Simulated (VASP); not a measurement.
# HBr (P1) in VASP: a series of runs

The runs below take HBr through single point, with PBE.

All numbers are computed with VASP 6.6.1; they aren't measurements. Logs are shortened: lines on timing, memory, paths and dates and some standing lists are left out, and cuts for length are marked.

## (1) Starting point

The typed cell holds 2 atoms: a = 3.354 Å, b = 4.373 Å, c = 4.573 Å, α = 81.92°, β = 68.49°, γ = 67.45°.

The cell comes from a database or a generator and needn't be the stable form of this composition.

## (2) Single point, PBE

Contents of INCAR:

```
SYSTEM = HBr
PREC = Accurate ; ENCUT = 450
EDIFF = 1E-6 ; ISMEAR = 0
SIGMA = 0.02 ; LREAL = .False.
LASPH = .True. ; NELM = 60
ALGO = Normal ; ISIF = 2
LWAVE = .False. ; LCHARG = .True.
GGA = PE ; LELF = .True.
LVHAR = .True.
```

Contents of KPOINTS:

```
regular mesh
0
Gamma
  6 4 4
  0 0 0
```

Contents of POSCAR:

```
HBr
1.0
    3.3537760000      0.0000000000      0.0000000000
    1.6768880000      4.0388150000      0.0000000000
    1.6768880000      0.0000000000      4.2544000000
Br H
1 1
Direct
    0.5097660000      0.9972760000      0.9887460000
    0.0152700000      0.0012570000      0.9965290000
```

Potentials or basis: VASP PAW PBE potentials, release 64 (Br_GW, H_GW).

On the command line:

```console
cat potpaw_PBE.64/Br_GW/POTCAR potpaw_PBE.64/H_GW/POTCAR > POTCAR
mpirun -np 1 vasp_std > vasp.out
```

OUTCAR:

```text
SYSTEM = HBr
   PREC = Accurate
   ENCUT = 450
   EDIFF = 1E-6
   ISMEAR = 0
   LREAL = .False.
   LASPH = .True.
   NELM = 60
   ISIF = 2
   GGA = PE

 ion  position               nearest neighbor table
   1  0.510  0.997  0.989-   2 1.64   2 1.72
   2  0.015  0.001  0.997-   1 1.64   1 1.72

  LATTYP: Found a face centered orthorhombic cell.
 ALAT       =     3.3537760000
 B/A-ratio  =     2.4085180406
 C/A-ratio  =     2.5370805921

  Lattice vectors:

 A1 = (  -0.0000000000,   4.0388150000,   4.2544000000)
 A2 = (   1.6768880000,   0.0000000000,   4.2544000000)
 A3 = (   1.6768880000,   4.0388150000,   0.0000000000)

Analysis of symmetry for initial positions (statically):
=====================================================================
 Subroutine PRICEL returns:
 Original cell was already a primitive cell.

 Routine SETGRP: Setting up the symmetry group for a
 face centered orthorhombic supercell.

 Subroutine GETGRP returns: Found  1 space group operations
 (whereof  1 operations were pure point group operations)
 out of a pool of  8 trial point group operations.

The static configuration has the point symmetry C_1 .

Analysis of symmetry for dynamics (positions and initial velocities):
=====================================================================
 Subroutine PRICEL returns:
 Original cell was already a primitive cell.

 Routine SETGRP: Setting up the symmetry group for a
 face centered orthorhombic supercell.

 Subroutine GETGRP returns: Found  1 space group operations
 (whereof  1 operations were pure point group operations)
 out of a pool of  8 trial point group operations.

The dynamic configuration has the point symmetry C_1 .

 Subroutine INISYM returns: Found  1 space group operations
 (whereof  1 operations are pure point group operations),
 and found     1 'primitive' translations

----------------------------------------------------------------------------------------

                                     Primitive cell

  volume of cell :      57.6270

  direct lattice vectors                    reciprocal lattice vectors
     3.353776000  0.000000000  0.000000000     0.298171375 -0.123798688 -0.117525385
     1.676888000  4.038815000  0.000000000     0.000000000  0.247597377  0.000000000
     1.676888000  0.000000000  4.254400000     0.000000000  0.000000000  0.235050771

  length of vectors
     3.353776000  4.373097297  4.572950112     0.343576047  0.247597377  0.235050771

  position of ions in fractional coordinates (direct lattice)
     0.509766000  0.997276000  0.988746000
     0.015270000  0.001257000  0.996529000

  ion indices of the primitive-cell ions
   primitive index   ion index
                 1           1
                 2           2

----------------------------------------------------------------------------------------

 KPOINTS: regular mesh

Automatic generation of k-mesh.
 Grid dimensions read from file:
 generate k-points for:    6    4    4

 Generating k-lattice:

  Cartesian coordinates                     Fractional coordinates (reciprocal lattice)
     0.049695229 -0.020633115 -0.019587564     0.166666667  0.000000000  0.000000000
     0.000000000  0.061899344  0.000000000     0.000000000  0.250000000  0.000000000
     0.000000000  0.000000000  0.058762693     0.000000000  0.000000000  0.250000000

  Length of vectors
     0.057262675  0.061899344  0.058762693

  Shift w.r.t. Gamma in fractional coordinates (k-lattice)
     0.000000000  0.000000000  0.000000000

 -----------------------------------------------------------------------------
|                                                                             |
|           W    W    AA    RRRRR   N    N  II  N    N   GGGG   !!!           |
|           W    W   A  A   R    R  NN   N  II  NN   N  G    G  !!!           |
|           W    W  A    A  R    R  N N  N  II  N N  N  G       !!!           |
|           W WW W  AAAAAA  RRRRR   N  N N  II  N  N N  G  GGG   !            |
|           WW  WW  A    A  R   R   N   NN  II  N   NN  G    G                |
|           W    W  A    A  R    R  N    N  II  N    N   GGGG   !!!           |
|                                                                             |
|     Your reciprocal lattice and k-lattice belong to different lattice       |
|     classes:                                                                |
|                                                                             |
|        The reciprocal lattice is body-centered orthorhombic,                |
|        whereas your k-lattice is triclinic.                                 |
|                                                                             |
|     Results are often still useful ...                                      |
|                                                                             |
 -----------------------------------------------------------------------------

 WARNING: IBZKPT: internal override: KBLOWUP is changed to .FALSE.
      ... skipping the blow-up phase ...

 Subroutine IBZKPT returns following result:
 ===========================================

 Found     52 irreducible k-points:

 Following reciprocal coordinates:
            Coordinates               Weight
  0.000000  0.000000  0.000000      1.000000
  0.166667  0.000000 -0.000000      2.000000
  0.333333  0.000000  0.000000      2.000000
  0.500000  0.000000 -0.000000      1.000000
  0.000000  0.250000  0.000000      2.000000
  0.166667  0.250000 -0.000000      2.000000
[... 16 lines left out ...]
  0.333333  0.250000  0.250000      2.000000
  0.500000  0.250000  0.250000      2.000000
 [... further k-points ...]
   k-points           NKPTS =     52   k-points in BZ     NKDIM =     52   number of bands    NBANDS=      8
   number of dos      NEDOS =    301   number of ions     NIONS =      2
   total plane-waves  NPLWV =  23040
   dimension x,y,z NGX =    24 NGY =   30 NGZ =   32
   dimension x,y,z NGXF=    48 NGYF=   60 NGZF=   64
   ions per type =               1   1
   NGX,Y,Z   is equivalent  to a cutoff of  11.90, 11.40, 11.63 a.u.
   NGXF,Y,Z  is equivalent  to a cutoff of  23.79, 22.81, 23.27 a.u.
 SYSTEM =  HBr
   PREC   = accura    normal or accurate (medium, high low for compatibility)
   ISTART =      0    job   : 0-new  1-cont  2-samecut
   ICHARG =      2    charge: 1-file 2-atom 10-const
   ISPIN  =      1    spin polarized calculation?
   LNONCOLLINEAR =      F non collinear calculations
   LSORBIT =      F    spin-orbit coupling
   LASPH  =      T    aspherical Exc in radial PAW
   ENCUT  =  450.0 eV  33.07 Ry    5.75 a.u.   5.80  7.56  7.91*2*pi/ulx,y,z
   NELM   =     60;   NELMIN=  2; NELMDL= -5     # of ELM steps
   EDIFF  = 0.1E-05   stopping-criterion for ELM
   LREAL  =      F    real-space projection
   EDIFFG = 0.1E-04   stopping-criterion for IOM
   NSW    =      0    number of steps for IOM
   IBRION =     -1    ionic relax: 0-MD 1-quasi-New 2-CG
   NFREE  =      0    steps in history (QN), initial steepest desc. (CG)
   ISIF   =      2    stress and relaxation
   ISYM   =      2    0-nonsym 1-usesym 2-fastsym
   POTIM  = 0.5000    time-step for ionic-motion
   TEBEG  =    0.0;   TEEND  =   0.0 temperature during run
   PSTRESS=    0.0 pullay stress
   NELECT =       8.0000    total number of electrons
   NUPDOWN=      -1.0000    fix difference up-down
   EMIN   =  10.00;   EMAX   =-10.00  energy-range for DOS
   EFERMI =   0.00;   METHOD = LEGACY
   ISMEAR =     0;   SIGMA  =   0.02  broadening in eV -4-tet -1-fermi 0-gaus
   EFERMI_NEDOS =   21; number of points for ismear=-14 and -15
   IALGO  =     38    algorithm
   IMIX   =      4    mixing-type and parameters
     AMIX     =   0.40;   BMIX     =  1.00
     AMIX_MAG =   1.60;   BMIX_MAG =  1.00
  volume/ion in A,a.u.               =      28.81       194.44
  Fermi-wavevector in a.u.,A,eV,Ry     =   0.847675  1.601874  9.776506  0.718553
  Thomas-Fermi vector in A             =   1.963218
   LORBIT       =      0    0 simple, 1 ext, 2 COOP (PROOUT), +10 PAW based schemes
   GGA     = PE    functional components
   LHFCALC =     F    Hartree Fock is set to
   AEXX    =    0.0000 exact exchange contribution
   IVDW    =     0    specifies the selected vdW correction
   LEPSILON=     F    determine dielectric tensor
   LRPA    =     F    only Hartree local field effects (RPA)
 non-spin polarized calculation
 Gauss-broadening in eV      SIGMA  =   0.02
  energy-cutoff  :      450.00
  volume of cell :       57.63
 maximum number of plane-waves:      1265
   NGX = 11   NGY = 15   NGZ = 15

 number of electron       7.9999999 magnetization

 Free energy of the ion-electron system (eV)
  ---------------------------------------------------
  ext. energy  EPLUGINS =         0.00000000
  ---------------------------------------------------
  free energy    TOTEN  =        -4.87007649 eV

  energy without entropy =       -4.87007649  energy(sigma->0) =       -4.87007649

 E-fermi :  -3.2726     XC(G=0):  -6.1711

 val. band max:       -3.4109736092   @ k =  -0.3333  -0.2500   0.2500
 cond. band min:      -1.8585257091   @ k =   0.0000   0.5000   0.5000
 fundamental gap:      1.5524479001
 Fermi energy:        -3.2726095861

 k-point     1 :       0.0000    0.0000    0.0000
  band No.  band energies     occupation
      1     -17.4797      2.00000
      2      -3.8927      2.00000
      3      -3.7283      2.00000
      4      -3.7071      2.00000
      5      -1.7151      0.00000
      6       2.5310      0.00000
      7       6.0701      0.00000
      8      11.0916      0.00000

 k-point     2 :       0.1667    0.0000   -0.0000
  band No.  band energies     occupation
      1     -17.2235      2.00000
      2      -6.5527      2.00000
      3      -3.8020      2.00000
      4      -3.6723      2.00000
      5       1.7464      0.00000
      6       3.1910      0.00000
      7       6.4779      0.00000
      8       8.5201      0.00000

 k-point     3 :       0.3333    0.0000    0.0000
  band No.  band energies     occupation
      1     -16.5890      2.00000
      2      -9.2393      2.00000
      3      -3.6066      2.00000
      4      -3.5445      2.00000
      5       4.2623      0.00000
      6       5.8558      0.00000
      7       6.4287      0.00000
      8       7.0463      0.00000

 k-point     4 :       0.5000    0.0000   -0.0000
  band No.  band energies     occupation
      1     -16.1664      2.00000
      2     -10.3587      2.00000
      3      -3.4955      2.00000
      4      -3.4521      2.00000
      5       4.3384      0.00000
      6       5.1503      0.00000
      7       7.7975      0.00000
      8       9.3586      0.00000

 k-point     5 :       0.0000    0.2500    0.0000
  band No.  band energies     occupation
      1     -17.4421      2.00000
      2      -4.3225      2.00000
      3      -3.8356      2.00000
      4      -3.7467      2.00000
      5      -1.7583      0.00000
      6       3.5566      0.00000
      7       6.6307      0.00000
      8       8.9194      0.00000
[... 177 lines left out ...]
 k-point    22 :       0.1667    0.2500    0.2500
  band No.  band energies     occupation
      1     -17.2026      2.00000
      2      -6.5725      2.00000
      3      -3.9426      2.00000
      4      -3.8482      2.00000
      5       1.7425      0.00000
      6       3.8160      0.00000
      7       6.6606      0.00000
      8       8.4337      0.00000

 k-point    23 :       0.3333    0.2500    0.2500
  band No.  band energies     occupation
      1     -16.6046      2.00000
      2      -9.2233      2.00000
      3      -3.5169      2.00000
      4      -3.4382      2.00000
      5       4.0201      0.00000
      6       6.0611      0.00000
      7       6.2891      0.00000
      8       6.7194      0.00000

 k-point    24 :       0.5000    0.2500    0.2500
  band No.  band energies     occupation
      1     -16.1676      2.00000
      2     -10.3578      2.00000
      3      -3.4696      2.00000
      4      -3.4552      2.00000
      5       5.4484      0.00000
      6       5.5365      0.00000
      7       5.7628      0.00000
      8       7.3482      0.00000

 [... further k-points ...]

------------------------ aborting loop because EDIFF is reached ----------------------------------------

  FORCE on cell =-STRESS in cart. coord.  units (eV):
  Direction    XX          YY          ZZ          XY          YZ          ZX
  --------------------------------------------------------------------------------------
  -------------------------------------------------------------------------------------
  Total        0.2783564      0.0002485     -0.0475261      0.0140846      0.0019565      0.0282361
  in kB        7.7390103      0.0069080     -1.3213462      0.3915861      0.0543950      0.7850335
  external PRESSURE =       2.1415240 kB  Pullay stress =       0.0000000 kB

 VOLUME and BASIS-vectors are now :
 -----------------------------------------------------------------------------
  energy-cutoff  :      450.00
  volume of cell :       57.63
      direct lattice vectors                 reciprocal lattice vectors
     3.353776000  0.000000000  0.000000000     0.298171375 -0.123798688 -0.117525385
     1.676888000  4.038815000  0.000000000     0.000000000  0.247597377  0.000000000
     1.676888000  0.000000000  4.254400000     0.000000000  0.000000000  0.235050771

 POSITION                                       TOTAL-FORCE (eV/Angst)
 -----------------------------------------------------------------------------------
      5.03998      4.02781      4.20652        -0.837892     -0.061772     -0.126109
      1.72439      0.00508      4.23963         0.837892      0.061772      0.126109
 -----------------------------------------------------------------------------------
    total drift:                               -0.000001     -0.000016      0.000187

  FREE ENERGIE OF THE ION-ELECTRON SYSTEM (eV)
  ---------------------------------------------------
  free  energy   TOTEN  =        -4.8700764890 eV

  energy  without entropy=       -4.8700764890  energy(sigma->0) =       -4.87007649
```

Wall time 23 s (1 thread of AMD EPYC 7R13 (Zen 3), shared host); peak memory 0.13 GiB.

What came out:

- Free energy: -4.8701 eV
- Pressure: 0.2 GPa
- Largest force: 0.850 eV/Å
- Band gap on the k mesh: 1.55 eV, indirect (least direct gap 1.87 eV)

Forces on the atoms (eV/Å):
```
Br  -0.838 -0.062 -0.126
H    0.838  0.062  0.126
```

## (3) Single point, PBE

Contents of INCAR:

```
SYSTEM = HBr
PREC = Accurate ; ENCUT = 500
EDIFF = 1E-6 ; ISMEAR = 0
SIGMA = 0.02 ; LREAL = .FALSE.
LASPH = .TRUE. ; NELM = 80
ALGO = Normal ; ISIF = 2
LWAVE = .FALSE. ; LCHARG = .FALSE.
GGA = PE
```

Contents of KPOINTS:

```
Automatic mesh
0
G
  4 3 3
  0 0 0
```

POSCAR is that of step 2.

Potentials or basis: VASP PAW PBE potentials, release 64 (Br_GW, H_GW).

On the command line:

```console
cat potpaw_PBE.64/Br_GW/POTCAR potpaw_PBE.64/H_GW/POTCAR > POTCAR
mpirun -np 1 vasp_std > vasp.out
```

Run time: 4 s. Hardware: 1 thread of Intel Xeon 6975P-C (Granite Rapids), shared host; peak memory 0.16 GiB.

The run converged. Its results:

```
Free energy            : -4.7171 eV
Pressure               : 0.6 GPa
Largest force          : 1.242 eV/Å
Band gap on the k mesh : 1.54 eV, indirect (least direct gap 1.82 eV)
```

Forces in eV/Å, atoms in the order of the input:
```
Br  -1.229 -0.081 -0.164
H    1.229  0.081  0.164
```

Stress tensor (GPa, compression positive):
```
 1.80  0.08  0.12
 0.08  0.09  0.01
 0.12  0.01 -0.05
```

Levels at points of the mesh, in eV from the valence-band top:
```csv
k point,band 1,band 2,band 3,band 4,band 5,band 6,band 7,band 8
"(0.00, 0.00, 0.00)",-14.03,-0.44,-0.28,-0.26,1.65,5.96,9.50,14.52
"(0.50, 0.00, 0.00)",-12.70,-6.97,-0.04,0.00,7.76,8.57,11.22,12.79
```

Caveat: the k mesh is coarse (spacing up to 0.54 Å⁻¹), so the values aren't converged; an odd mesh through Γ misses points on the zone boundary, where band edges often lie; forces of over 1 eV/Å show positions far from the minimum, so gaps and moduli don't describe the material at rest.

## (4) Single point, PBE

Contents of INCAR:

```
ALGO = Normal
EDIFF = 1E-7
ENCUT = 400
GGA = PE
ISIF = 2
ISMEAR = 0
LASPH = True
LCHARG = False
LREAL = False
LWAVE = False
NBANDS = 11
NELM = 100
PREC = Accurate
SIGMA = 0.02
```

Contents of KPOINTS:

```
k-points
0
Gamma
  4 3 3
```

POSCAR is that of step 3.

On the command line:

```console
cat potpaw_PBE.64/Br_GW/POTCAR potpaw_PBE.64/H_GW/POTCAR > POTCAR
mpirun -np 1 vasp_std > vasp.out
```

Run time: 14 s. Hardware: 1 thread of AMD EPYC 7R43 (Zen 3), shared host; peak memory 0.11 GiB.

It converged, with:

```yaml
Free_energy: -4.7158 eV
Pressure: 0.5 GPa
Largest_force: 1.226 eV/Å
Band_gap_on_the_k_mesh: 1.56 eV, indirect (least direct gap 1.83 eV)
```

Forces on the atoms (eV/Å):
```
Br  -1.213 -0.080 -0.163
H    1.213  0.080  0.163
```

Stress tensor (GPa, compression positive):
```
 1.71  0.08  0.12
 0.08 -0.08  0.01
 0.12  0.01 -0.22
```

Levels at points of the mesh, in eV from the valence-band top:
```
           k point  band 1  band 2  band 3  band 4  band 5  band 6  band 7  band 8  band 9
(0.00, 0.00, 0.00)  -14.03   -0.44   -0.28   -0.26    1.66    5.96    9.50   14.52   14.60
(0.50, 0.00, 0.00)  -12.70   -6.96   -0.04    0.00    7.76    8.57   11.22   12.79   13.17
```

Caveat: the k mesh is coarse (spacing up to 0.54 Å⁻¹), so the values aren't converged; an odd mesh through Γ misses points on the zone boundary, where band edges often lie; forces of over 1 eV/Å show positions far from the minimum, so gaps and moduli don't describe the material at rest. As with any semilocal functional, this PBE gap is likely too small.

(Continued in part 2 of 2.)
